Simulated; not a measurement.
**CaGa2 under changes of volume**

One of the cells (22.907 Å³/atom); the others are scaled copies at fixed shape and fractional positions:

```
Ga Ca
1.0
     4.23886    0.00000    0.00000
    -2.11943    3.67096    0.00000
     0.00000    0.00000    4.41641
Ga Ca
2 1
Direct
  0.66667 0.33333 0.50000
  0.33333 0.66667 0.50000
  0.00000 0.00000 0.00000
```

The cell comes from a database or a generator and needn't be the stable form of this composition.

```yaml
Program: an electronic-structure code
Functional: PBE
Potentials_or_basis: built-in PAW
Cutoff: "420 eV (not typed: the program's choice for these potentials)"
k_mesh: 7 × 7 × 6
Occupations: fermi-dirac, width 0.05 eV
Spin: no spin polarisation
```

| volume (Å³/atom) | energy over the lowest point (meV/atom) | pressure (GPa) |
| --- | --- | --- |
| 21.533 | 29.75 | 5.3 |
| 21.991 | 16.84 | 3.8 |
| 22.449 | 7.83 | 2.5 |
| 22.907 | 2.33 | 1.4 |
| 23.366 | 0.00 | 0.3 |
| 23.824 | ? | ? |
| 24.282 | 3.55 | -1.5 |

Problem. What does the run at 23.824 Å³/atom give?

Solution. Energy over the lowest point 0.50 meV/atom; pressure -0.6 GPa.

Worked out: A Birch-Murnaghan fit of order 3 (a polynomial in V^(-2/3)) to the other rows has its minimum at 23.51 Å³/atom with B0 = V·E''(V) = 49 GPa and B' = 4.4 at fixed shape and positions, which overstates the stiffness. It gives 0.50 meV/atom at 23.824 Å³/atom, against the run's 0.50, and -dE/dV = -0.6 GPa, against -0.6.

Energies are extrapolated to zero smearing.

Time and hardware: 7 timed runs behind this (PBE single point; inputs of 3 atoms) needed 1.2 to 1.7 s of wall time each (median 1.4 s), on 2 threads of Arm Neoverse V2. Launch command: `dft run input.yaml --threads 2 --pin off --max-ram 5120MiB --backend cpu --events-out ev --progress --plain --runs-dir out`. The hosts were shared, so the times are rough. The program was a development build.
